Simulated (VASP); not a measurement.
The system is CaC2.

```
Ca C
1.0
    -1.87296    1.87296    3.10728
     1.87296   -1.87296    3.10728
     1.87296    1.87296   -3.10728
Ca C
1 2
Direct
  0.00000 0.00000 0.00000
  0.59943 0.59943 0.00000
  0.40057 0.40057 0.00000
```

The cell comes from a database or a generator and needn't be the stable form of this composition.

The cell isn't the ideal one: a relaxed cell with its volume scaled by 0.94.

```yaml
Program: VASP 6.6.1
Task: relaxation of shape and atoms at fixed volume
Functional: PBEsol
Potentials_or_basis: VASP PAW PBE potentials, release 64 (Ca_sv, C)
Cutoff: 600 eV
k_mesh: 10 × 10 × 10
Occupations: gaussian, width 0.03 eV
Spin: no spin polarisation
```

At the start: pressure 7.0 GPa; volume 14.53 Å³/atom.

**Question.** Where does the relaxation end?

**Answer.** Over 8 steps the energy falls by 7.8 meV/atom; space group I4/mmm (No. 139, to 0.05 Å).

The path:
| step | energy change (eV) | largest force (eV/Å) | pressure (GPa) |
| --- | --- | --- | --- |
| 1 | 0.0000 | 1.8321 | 6.95 |
| 2 | 0.9873 | 8.2816 | -8.94 |
| 3 | -0.0205 | 0.4843 | 3.76 |
| 4 | -0.0215 | 0.1743 | 4.20 |
| 5 | -0.0216 | 0.0891 | 4.32 |
| 6 | -0.0216 | 0.0615 | 4.36 |
| 7 | -0.0232 | 0.0186 | 4.20 |
| 8 | -0.0234 | 0.0031 | 4.14 |

Final structure:
```
Ca C
1.0
    -1.86484    1.86484    3.13440
     1.86484   -1.86484    3.13440
     1.86484    1.86484   -3.13440
Ca C
1 2
Cartesian
  0.0000 0.0000 0.0000
  0.0000 0.0000 3.7639
  0.0000 0.0000 2.5049
```

Caveat: the standard files for N, O and F lose accuracy on very short bonds; the PAW data sets were made with another functional, which shifts forces and pressure a little.

Timing: the PBEsol relaxation behind this (3 atoms in its input) took 2.7 min (wall time) on one MPI rank of Intel Xeon 6975P-C (Granite Rapids). Launch command: `mpirun -np 1 vasp_std > vasp.out`. The host was shared, so the time is rough.
